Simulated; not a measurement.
TiAs:

```
CELL_PARAMETERS angstrom
3.68019 0.00000 0.00000
-1.84009 3.18714 0.00000
0.00000 0.00000 6.02367
ATOMIC_POSITIONS crystal
As 0.34565 0.66954 0.24646
As 0.68048 0.34792 0.75320
Ti 0.99126 0.99308 0.99752
Ti 0.00378 0.00674 0.48263
```

The cell is a database's computed one.

The cell isn't the ideal one: atoms moved at random, drawn with an rms of 0.05 Å.

Below is the output of the program for this cell. Logs are shortened: lines on timing, memory, paths and dates and some standing lists are left out, and cuts for length are marked.

```text
Warning: RAYON_NUM_THREADS=2 ignored (pool sized by the plan → 2); use --threads N
Engine: dft, x86_64-unknown-linux-gnu
Pseudopotentials: kind: paw
Pseudopotential: As, paw, valence charge 15, recommended cutoff 420 eV (normal), As.paw
Pseudopotential: Ti, paw, valence charge 12, recommended cutoff 420 eV (normal), Ti.paw
Functional definition: PBE
  parameter kappa = 0.804
  parameter beta = 0.06672455060314922
  exchange = pbe_x(kappa = kappa, mu = beta*pi^2/3)
  correlation = pbe_c(beta = beta)
Crystal: 4 atoms, lattice volume = 70.653 Å³
Basis set: ecut = 420 eV, 1389 PW (Γ), exchange–correlation on 50×50×90 points (8 copies of the dense FFT grid, shifted against one another)
Bands: 33, of which v1, the nominal top of the filled ones, is band 27 counted from 1 (26 counted from 0)
Symmetry: 1 space group operations
Space group: P1 (ITA 1), of the structure as read, at distance tolerance 4.1e-5 Å
k-points: 162 of 320 (time reversal used)
Non-local potential: As, projectors of the file, l = 0: 2, l = 1: 2, l = 2: 3, l = 3: 1
Non-local potential: Ti, projectors of the file, l = 0: 3, l = 1: 2, l = 2: 3, l = 3: 1
PAW form: soft (Blöchl's): semilocal exchange-correlation on the pseudo side does not see the compensation charge
PAW one-centre angular grid: As, 590 points (default); XC on 64 Gauss nodes
PAW one-centre angular grid: Ti, 590 points (default); XC on 64 Gauss nodes
Initial density: superposition of atomic densities (neutral atoms: chi_scale 0, normalization atom), corrected by the library's trained network
Initial wavefunctions: pseudopotential atomic-orbital guess
Functional: x = pbe(κ = 0.804, μ = 0.2195149727645171), c = pbe(β = 0.06672455060314922)
SCF iter   1: F=—  HF=-14715.189532 eV  |F-HF|=—  |Δ(HF+E_count)|=         —  Δρ=2.56e-3  dr2=5.40e-3  ethr=1.77e-3  ⟨swp⟩=5.8  Hψ=19855  notcnv=0
preconditioner: auto → Kerker (q_TF=auto, 2.609 Å⁻¹)  [metal: Δε(μ)=0.004 eV  Ē_g=5.953 eV  σ=0.050 eV  W_gap=0.02  n_scr=22 (ndim 8)  ℏωp=18.7 eV  f_vac=0.000  D(μ)=4.20/eV (n_scr^D=36)]
SCF iter   2: F=—  HF=-14715.188662 eV  |F-HF|=—  |Δ(HF+E_count)|=   8.71e-4  Δρ=1.43e-3  dr2=1.99e-3  ethr=1.00e-5  ⟨swp⟩=1.2  Hψ=7094  notcnv=0
SCF iter   3: F=—  HF=-14715.188629 eV  |F-HF|=—  |Δ(HF+E_count)|=   3.33e-5  Δρ=3.92e-4  dr2=2.19e-4  ethr=3.68e-6  ⟨swp⟩=2.0  Hψ=9417  notcnv=0
SCF iter   4: F=—  HF=-14715.188524 eV  |F-HF|=—  |Δ(HF+E_count)|=   1.05e-4  Δρ=1.77e-4  dr2=4.43e-5  ethr=4.06e-7  ⟨swp⟩=2.0  Hψ=9373  notcnv=0
SCF iter   5: F=—  HF=-14715.188519 eV  |F-HF|=—  |Δ(HF+E_count)|=   4.30e-6  Δρ=7.15e-5  dr2=2.94e-6  ethr=8.21e-8  ⟨swp⟩=2.0  Hψ=6729  notcnv=0
SCF iter   6: F=-14715.188520 eV  HF=-14715.188520 eV  |F-HF|=5.08e-9  |Δ(HF+E_count)|=   6.70e-7  Δρ=1.21e-5  dr2=9.13e-8  ethr=1.85e-10  ⟨swp⟩=3.0  Hψ=21023  notcnv=0
SCF 1 converged in 6 iterations: F = -14715.188520 eV  dr2 = 9.13e-8
  greatest PAW one-centre occupation: 0.999 electrons in one spin orbital (limit 2), on the As atom at site 0 (counted from 0), in its partial waves of l = 2
SCF converged after 6 iterations
Free energy (F): -14715.188520 eV
Harris-Foulkes:  -14715.188520 eV  (|F-HF|=5.08e-9)
Internal energy: -14715.155533 eV  (E = F + TS)
E sigma→0 (E₀):  -14715.172027 eV
Entropy (-TS):   -0.032987 eV (-8.247 meV/atom)
Fermi energy:    13.339841 eV
--- Per-component energies (eV) ---
  E_band       = -703.981130
  E_kinetic    = 755.215047
  E_local      = -4730.906817  (includes V_loc(G=0)·N_el)
  E_nonlocal   = -1324.435355
  E_hartree    = 2440.773096
  E_xc         = -356.250480
  E_vxc        = -406.465795  (∫ρ·V_xc dr)
  E_paw        = -5766.515647  (= ΣΔE_a)
  E_vpaw       = 121.074138  (= ΣTr[D̂ρ^β])
  E_aug_tail   = 0.000262  (compensation charges beyond the density's cutoff)
  E_ewald      = -5733.035641
  E_smearing   = -0.032987  (= −TS)
  E_closure    = 0.000000  (closes the sum)
  Σ components = -14715.188520   (vs F -14715.188520, Δ=0.00e0)
--- Forces (eV/Å), atoms counted from 1 ---
  atom   1  As    -0.43857782    -0.05151479    -0.17797308
  atom   2  As    -0.19183062    -0.40229150    -0.65107859
  atom   3  Ti     0.41677804     0.47369344    -0.13278035
  atom   4  Ti     0.21362308    -0.01989203     0.96182134
  max |Σ_I F_I| component: 1.07e-5 eV/Å
--- Stress (GPa, compression-positive) ---
        0.618645       0.489326       0.055872
        0.489326       1.743193       0.153733
        0.055873       0.153733       2.757916
  P = ⅓ Tr σ = 1.7066 GPa (17.066 kbar)
--- Band table (eV; the first three rows and the last of 162) ---
  k-point 0: bands = ["-44.0019", "-43.9573", "-22.0722", "-22.0684", "-22.0525", "-22.0500", "-22.0482", "-22.0211", "-22.0199", "-22.0071", "-22.0004", "-21.9988", "-20.3068", "-20.3063", "-20.2893", "-20.2656", "-20.2634", "-20.0010", "0.5148", "2.6139", "7.3574", "10.4149", "10.4560", "11.9437", "13.0678", "13.0741", "13.1956", "13.2300", "14.1451", "14.1686", "14.2962", "14.8636", "14.8984"]
  k-point 1: bands = ["-44.0003", "-43.9589", "-22.0723", "-22.0685", "-22.0526", "-22.0504", "-22.0483", "-22.0206", "-22.0196", "-22.0071", "-22.0004", "-21.9988", "-20.3050", "-20.3041", "-20.2679", "-20.2654", "-20.2646", "-20.0266", "0.6548", "2.3053", "7.8764", "10.5545", "10.5948", "11.6692", "12.5398", "12.5610", "13.2238", "13.2258", "13.8271", "14.2541", "14.3361", "15.3949", "15.4167"]
  k-point 2: bands = ["-43.9974", "-43.9618", "-22.0725", "-22.0686", "-22.0526", "-22.0510", "-22.0484", "-22.0198", "-22.0191", "-22.0071", "-22.0005", "-21.9987", "-20.3017", "-20.2998", "-20.2717", "-20.2689", "-20.2058", "-20.0875", "1.0511", "1.6779", "9.1078", "10.5744", "10.9547", "10.9914", "11.7033", "11.7547", "13.4940", "13.5101", "13.9116", "13.9440", "14.0058", "14.8676", "16.5020"]
  k-point 161: bands = ["-43.9932", "-43.9575", "-22.0759", "-22.0701", "-22.0497", "-22.0466", "-22.0418", "-22.0229", "-22.0207", "-22.0049", "-21.9991", "-21.9926", "-20.3713", "-20.3414", "-20.3161", "-20.2819", "-20.1820", "-20.0671", "2.4518", "2.6295", "7.8195", "8.2093", "10.6552", "10.6852", "10.8367", "11.2795", "12.6556", "13.4055", "14.5031", "14.5963", "14.7833", "15.0083", "15.6474"]
```

Q: Write the input and the command behind it.

A: Single point with PBE, no spin polarisation. The files as run (others can give the same):

input.yaml
```yaml
crystal:
  lattice:
    - [3.6801875022, 0.0, 0.0]
    - [-1.8400937511, 3.1871358676, 0.0]
    - [0.0, 0.0, 6.02366704]
  atoms:
    - { symbol: As, position: [0.345654, 0.669543, 0.24646] }
    - { symbol: As, position: [0.680481, 0.347918, 0.753199] }
    - { symbol: Ti, position: [-0.00874, -0.00692, -0.002476] }
    - { symbol: Ti, position: [0.003778, 0.006743, 0.482635] }
hamiltonian:
  xc: pbe
  pseudopotentials: { kind: paw }
kpoints:
  mp_grid: { grid: [8, 8, 5] }
scf:
  occupations: { method: fermi_dirac, width: 0.05 }
output:
  forces: true
  stress: true
  eigenvalues: true
```

Potentials or basis: built-in PAW.
The run is started by
```bash
$ dft run input.yaml --threads 2 --pin off --max-ram 5120MiB --backend cpu --events-out ev --progress --plain --runs-dir out
```
